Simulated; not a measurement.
# MnSe (F-43m): equation of state, part 2 of 2

Earlier steps stand in the parts before.

## 6. Single point, PBE, collinear spin, ferromagnetic start, 25.14 Å³/atom (volume scaled by 1.02)

Input file input.yaml:

```yaml
crystal:
  lattice:
    - [0.0, 2.9292720848, 2.9292720848]
    - [2.9292720848, 0.0, 2.9292720848]
    - [2.9292720848, 2.9292720848, 0.0]
  atoms:
    - { symbol: Se, position: [0.75, 0.75, 0.75] }
    - { symbol: Mn, position: [0.0, 0.0, 0.0], spin: 4.0 }
hamiltonian:
  xc: pbe
  pseudopotentials: { kind: paw }
magnetization:
  spin_polarized: true
kpoints:
  mp_grid: { grid: [8, 8, 8] }
scf:
  occupations: { method: fermi_dirac, width: 0.05 }
output:
  forces: true
  stress: true
  eigenvalues: true
```

Potentials or basis: built-in PAW.

Started as:

```
dft run input.yaml --threads 1 --pin off --max-ram 2560MiB --backend cpu --events-out ev --progress --plain --runs-dir out
```

What it wrote:

```text
Warning: RAYON_NUM_THREADS=1 ignored (pool sized by the plan → 1); use --threads N
Engine: dft, aarch64-unknown-linux-gnu
Pseudopotentials: kind: paw
Pseudopotential: Se, paw, valence charge 16, recommended cutoff 420 eV (normal), Se.paw
Pseudopotential: Mn, paw, valence charge 15, recommended cutoff 420 eV (normal), Mn.paw
Functional definition: PBE
  parameter kappa = 0.804
  parameter beta = 0.06672455060314922
  exchange = pbe_x(kappa = kappa, mu = beta*pi^2/3)
  correlation = pbe_c(beta = beta)
Crystal: 2 atoms, lattice volume = 50.270 Å³
Basis set: ecut = 420 eV, 941 PW (Γ), exchange–correlation on 60×60×60 points (8 copies of the dense FFT grid, shifted against one another)
Bands: 22, of which v1, the nominal top of the filled ones, is band 16 counted from 1 (15 counted from 0)
Symmetry: 24 space group operations
Space group: F-43m (ITA 216), of the structure as read, at distance tolerance 3.7e-5 Å
Magnetic group: BNS 216.74 (UNI 1576), of the structure as read, at distance tolerance 3.7e-5 Å
k-points: 29 of 512 (time reversal used)
Non-local potential: Se, projectors of the file, l = 0: 2, l = 1: 2, l = 2: 3, l = 3: 1
Non-local potential: Mn, projectors of the file, l = 0: 3, l = 1: 2, l = 2: 3, l = 3: 1
PAW form: soft (Blöchl's): semilocal exchange-correlation on the pseudo side does not see the compensation charge
PAW one-centre angular grid: Se, 590 points (default); XC on 64 Gauss nodes
PAW one-centre angular grid: Mn, 590 points (default); XC on 64 Gauss nodes
Initial density: superposition of atomic densities (chi_scale 0.1, normalization cell, long waves kept (reshape's long-wave potential 0.00 eV rms))
Starting moments: Σ|m| = 4 μB on 1 of 2 sites
Initial wavefunctions: pseudopotential atomic-orbital guess
Functional: x = pbe(κ = 0.804, μ = 0.2195149727645171), c = pbe(β = 0.06672455060314922)
SCF iter   1: F=—  HF=-9369.265298 eV  |F-HF|=—  |Δ(HF+E_count)|=         —  Δρ=8.73e-2 (↑8.73e-2 ↓4.54e-2)  dr2=9.24e0  dr2_m=2.73e-1  M=4.292 μB ∫|m|=4.293 μB  β_m=0.30  ethr=3.10e-3  ⟨swp⟩=5.3  Hψ=5258  notcnv=0
Mixer restart at iter 1: flushing history
preconditioner: auto → Kerker (q_TF=auto, 2.517 Å⁻¹)  [metal: Δε(μ)=0.022 eV  Ē_g=8.659 eV  σ=0.050 eV  W_gap=0.11  n_scr=14 (ndim 8)  ℏωp=18.9 eV  f_vac=0.045  D(μ)=3.08/eV (n_scr^D=26)]
spin=Collinear: Kerker preconditioning applied to the charge; magnetization (m = ρ↑ − ρ↓) channel mixes plain (no charge-response kernel on spin).
SCF iter   2: F=—  HF=-9368.858823 eV  |F-HF|=—  |Δ(HF+E_count)|=   4.06e-1  Δρ=4.57e-2 (↑4.57e-2 ↓1.71e-2)  dr2=1.85e0  dr2_m=2.42e-1  M=4.648 μB ∫|m|=4.651 μB  β_m=0.40  ethr=3.10e-3  ⟨swp⟩=3.0  Hψ=3171  notcnv=0  defer=30
SCF iter   3: F=—  HF=-9368.659461 eV  |F-HF|=—  |Δ(HF+E_count)|=   1.99e-1  Δρ=1.81e-2 (↑1.81e-2 ↓1.24e-2)  dr2=3.10e-1  dr2_m=6.17e-2  M=4.806 μB ∫|m|=4.810 μB  β_m=0.58  ethr=3.10e-3  ⟨swp⟩=2.3  Hψ=2044  notcnv=0  defer=36
SCF iter   4: F=—  HF=-9368.549470 eV  |F-HF|=—  |Δ(HF+E_count)|=   1.10e-1  Δρ=5.92e-3 (↑4.44e-3 ↓5.92e-3)  dr2=4.17e-2  dr2_m=1.02e-3  M=4.901 μB ∫|m|=4.904 μB  β_m=0.79  ethr=9.99e-4  ⟨swp⟩=2.5  Hψ=2118  notcnv=0  defer=41
SCF iter   5: F=—  HF=-9368.570044 eV  |F-HF|=—  |Δ(HF+E_count)|=   2.06e-2  Δρ=2.28e-3 (↑1.12e-3 ↓2.28e-3)  dr2=7.02e-3  dr2_m=4.12e-4  M=4.920 μB ∫|m|=4.923 μB  β_m=0.90  ethr=1.34e-4  ⟨swp⟩=2.1  Hψ=2058  notcnv=0  defer=41
SCF iter   6: F=—  HF=-9368.571711 eV  |F-HF|=—  |Δ(HF+E_count)|=   1.67e-3  Δρ=5.27e-4 (↑5.27e-4 ↓4.73e-4)  dr2=7.40e-4  dr2_m=7.62e-6  M=4.917 μB ∫|m|=4.920 μB  β_m=0.95  ethr=2.26e-5  ⟨swp⟩=2.1  Hψ=1988  notcnv=0  defer=41
SCF iter   7: F=—  HF=-9368.572574 eV  |F-HF|=—  |Δ(HF+E_count)|=   8.64e-4  Δρ=3.96e-4 (↑3.69e-4 ↓3.96e-4)  dr2=3.25e-4  dr2_m=1.45e-6  M=4.919 μB ∫|m|=4.922 μB  β_m=0.81  ethr=2.39e-6  ⟨swp⟩=2.0  Hψ=2192  notcnv=0  defer=41
SCF iter   8: F=—  HF=-9368.572611 eV  |F-HF|=—  |Δ(HF+E_count)|=   3.66e-5  Δρ=3.43e-4 (↑1.88e-4 ↓3.43e-4)  dr2=3.80e-5  dr2_m=2.92e-5  M=4.919 μB ∫|m|=4.921 μB  β_m=0.91  ethr=1.05e-6  ⟨swp⟩=2.0  Hψ=2034  notcnv=0  defer=41
SCF iter   9: F=—  HF=-9368.572649 eV  |F-HF|=—  |Δ(HF+E_count)|=   3.79e-5  Δρ=7.94e-5 (↑7.94e-5 ↓2.91e-5)  dr2=3.07e-6  dr2_m=1.10e-6  M=4.919 μB ∫|m|=4.922 μB  β_m=0.89  ethr=1.23e-7  ⟨swp⟩=2.0  Hψ=1608  notcnv=0  defer=41
SCF iter  10: F=—  HF=-9368.572651 eV  |F-HF|=—  |Δ(HF+E_count)|=   2.63e-6  Δρ=1.67e-5 (↑1.00e-5 ↓1.67e-5)  dr2=2.35e-7  dr2_m=4.77e-8  M=4.919 μB ∫|m|=4.922 μB  β_m=0.94  ethr=9.90e-9  ⟨swp⟩=2.0  Hψ=1600  notcnv=0  defer=41
SCF iter  11: F=—  HF=-9368.572652 eV  |F-HF|=—  |Δ(HF+E_count)|=   4.28e-7  Δρ=3.27e-6 (↑3.27e-6 ↓3.09e-6)  dr2=2.43e-8  dr2_m=1.53e-9  M=4.919 μB ∫|m|=4.922 μB  β_m=0.97  ethr=7.60e-10  ⟨swp⟩=2.0  Hψ=1653  notcnv=0  defer=41
SCF iter  12: F=-9368.572652 eV  HF=-9368.572652 eV  |F-HF|=1.15e-8  |Δ(HF+E_count)|=   4.59e-8  Δρ=3.53e-6 (↑3.53e-6 ↓3.19e-6)  dr2=2.72e-8  dr2_m=1.25e-10  M=4.919 μB ∫|m|=4.922 μB  ethr=7.83e-11  ⟨swp⟩=4.3  Hψ=4453  notcnv=0
SCF 1 converged in 12 iterations: F = -9368.572652 eV  dr2 = 2.72e-8
SCF converged after 12 iterations
Magnetization: 4.9193 μB (17.9597 up, 13.0403 down)
Absolute magnetization: 4.9194 μB (∫|ρ↑−ρ↓|, with the PAW one-centre terms)
Spin contamination: 0.0207 ħ² per cell (⟨S²⟩ above its minimum at these occupations)
Per-site moments (μB) at R_I (Å): [(0.08986958623416776, 1.0464399165137792), (4.234955400636432, 1.0464399165137792)]
Free energy (F): -9368.572652 eV
Harris-Foulkes:  -9368.572652 eV  (|F-HF|=1.15e-8)
Internal energy: -9368.565647 eV  (E = F + TS)
E sigma→0 (E₀):  -9368.569150 eV
Entropy (-TS):   -0.007005 eV (-3.502 meV/atom)
Fermi energy:    8.077220 eV
--- Per-component energies (eV) ---
  E_band       = -741.060965
  E_kinetic    = 417.390444
  E_local      = -5166.145481  (includes V_loc(G=0)·N_el)
  E_nonlocal   = -344.120014
  E_hartree    = 2340.077352
  E_xc         = -215.052920
  E_vxc        = -239.832656  (∫ρ·V_xc dr)
  E_paw        = -3217.444729  (= ΣΔE_a)
  E_vpaw       = -88.513779  (= ΣTr[D̂ρ^β])
  E_aug_tail   = -0.000639  (compensation charges beyond the density's cutoff)
  E_ewald      = -3183.269659
  E_smearing   = -0.007005  (= −TS)
  E_closure    = 0.000000  (closes the sum)
  Σ components = -9368.572652   (vs F -9368.572652, Δ=0.00e0)
--- Forces (eV/Å), atoms counted from 1 ---
  atom   1  Se     0.00000000    -0.00000000    -0.00000000
  atom   2  Mn    -0.00000000     0.00000000    -0.00000000
  max |Σ_I F_I| component: 1.34e-16 eV/Å
--- Stress (GPa, compression-positive) ---
        1.637229       0.000000      -0.000000
        0.000000       1.637229       0.000000
       -0.000000       0.000000       1.637229
  P = ⅓ Tr σ = 1.6372 GPa (16.372 kbar)
--- Band table (eV; the first three rows and the last of 58) ---
  k-point 0 ↑: bands = ["-74.0167", "-42.7674", "-42.7674", "-42.7674", "-39.6661", "-39.6661", "-39.6661", "-39.6626", "-39.6626", "-5.8276", "3.4324", "3.4324", "3.4324", "4.7731", "4.7731", "8.2988", "8.2988", "8.2988", "8.6304", "13.4408", "13.4408", "13.4408"]
  k-point 1 ↑: bands = ["-74.0167", "-42.7676", "-42.7675", "-42.7675", "-39.6663", "-39.6662", "-39.6662", "-39.6626", "-39.6626", "-5.7499", "3.2980", "3.4655", "3.4655", "4.7672", "4.7672", "7.2756", "8.1377", "8.1377", "9.5593", "13.3553", "13.6735", "13.6735"]
  k-point 2 ↑: bands = ["-74.0167", "-42.7679", "-42.7675", "-42.7675", "-39.6667", "-39.6663", "-39.6663", "-39.6626", "-39.6626", "-5.5523", "2.9910", "3.5394", "3.5394", "4.7734", "4.7734", "6.1614", "7.7749", "7.7749", "10.2665", "13.6665", "14.0034", "14.0034"]
  k-point 28 ↓: bands = ["-69.3419", "-39.6505", "-39.6504", "-39.6488", "-39.6443", "-39.6442", "-38.1809", "-38.1783", "-38.1781", "-4.8738", "3.8966", "4.0599", "4.8557", "8.1064", "8.6014", "9.0794", "9.2965", "9.7781", "13.8026", "14.9211", "15.1237", "15.6621"]
```

Wall time 14 s (1 thread of Arm Neoverse N1, shared host); peak memory 0.36 GiB.

Results:

```
Free energy            : -9368.5727 eV
Pressure               : 1.6 GPa
Band gap on the k mesh : none (metal or under the smearing width)
Net moment             : 4.92 μB per cell
Absolute moment        : 4.92 μB per cell
Site moments           : Se +0.09; Mn +4.23 μB
```

Caveat: a cell with one magnetic atom can't hold antiferromagnetic order, which such compounds often take; semilocal functionals often make such compounds metallic where correlation or magnetic order opens a gap, which also shifts bond lengths.

## 7. Single point, PBE, collinear spin, ferromagnetic start, 25.63 Å³/atom (volume scaled by 1.04)

input.yaml, as its differences from that of step 6:

```diff
@@ -2,5 +2,5 @@
   lattice:
-    - [0.0, 2.9292720848, 2.9292720848]
-    - [2.9292720848, 0.0, 2.9292720848]
-    - [2.9292720848, 2.9292720848, 0.0]
+    - [0.0, 2.9482938651, 2.9482938651]
+    - [2.9482938651, 0.0, 2.9482938651]
+    - [2.9482938651, 2.9482938651, 0.0]
   atoms:
```

Started as:

```
dft run input.yaml --threads 1 --pin off --max-ram 2560MiB --backend cpu --events-out ev --progress --plain --runs-dir out
```

Wall time 13 s (1 thread of Arm Neoverse N1, shared host); peak memory 0.36 GiB.

Results (log left out):

- Free energy: -9368.5801 eV
- Pressure: 0.8 GPa
- Band gap on the k mesh: none (metal or under the smearing width)
- Net moment: 4.95 μB per cell
- Absolute moment: 4.95 μB per cell
- Site moments: Se +0.09; Mn +4.27 μB

Caveat: a cell with one magnetic atom can't hold antiferromagnetic order, which such compounds often take; semilocal functionals often make such compounds metallic where correlation or magnetic order opens a gap, which also shifts bond lengths.

## 8. Single point, PBE, collinear spin, ferromagnetic start, 26.12 Å³/atom (volume scaled by 1.06)

input.yaml, as its differences from that of step 7:

```diff
@@ -2,5 +2,5 @@
   lattice:
-    - [0.0, 2.9482938651, 2.9482938651]
-    - [2.9482938651, 0.0, 2.9482938651]
-    - [2.9482938651, 2.9482938651, 0.0]
+    - [0.0, 2.9670733132, 2.9670733132]
+    - [2.9670733132, 0.0, 2.9670733132]
+    - [2.9670733132, 2.9670733132, 0.0]
   atoms:
@@ -21 +21,5 @@
   eigenvalues: true
+  write_density: true
+  write_potential: true
+  elf: true
+  volumetric_format: npy
```

Started as:

```
dft run input.yaml --threads 1 --pin off --max-ram 2560MiB --backend cpu --events-out ev --progress --plain --runs-dir out
```

It took 18 s on 1 thread of Arm Neoverse N1, shared host; peak memory 0.37 GiB.

Results (log left out):

```
Free energy            : -9368.5824 eV
Pressure               : -0.1 GPa
Band gap on the k mesh : none (metal or under the smearing width)
Net moment             : 4.98 μB per cell
Absolute moment        : 4.98 μB per cell
Site moments           : Se +0.09; Mn +4.30 μB
```

Caveat: a cell with one magnetic atom can't hold antiferromagnetic order, which such compounds often take; semilocal functionals often make such compounds metallic where correlation or magnetic order opens a gap, which also shifts bond lengths.

## 9. Equation of state, PBE, collinear spin, ferromagnetic start

Potentials or basis: built-in PAW.

This step only gathers the single runs of the series.

Results:

```
Equilibrium volume : 26.08 Å³/atom (rough: see the caveat)
Bulk modulus       : 43 GPa (rough)
```

Energy against volume, from the lowest point:
| volume (Å³/atom) | energy (meV/atom) |
| --- | --- |
| 23.164 | 50.38 |
| 23.656 | 34.06 |
| 24.149 | 20.96 |
| 24.642 | 11.31 |
| 25.135 | 4.86 |
| 25.628 | 1.13 |
| 26.121 | 0.00 |

Caveat: the fit is doubtful: noisy points or a state that changes with volume; the minimum lies near or beyond the end of the volumes run.
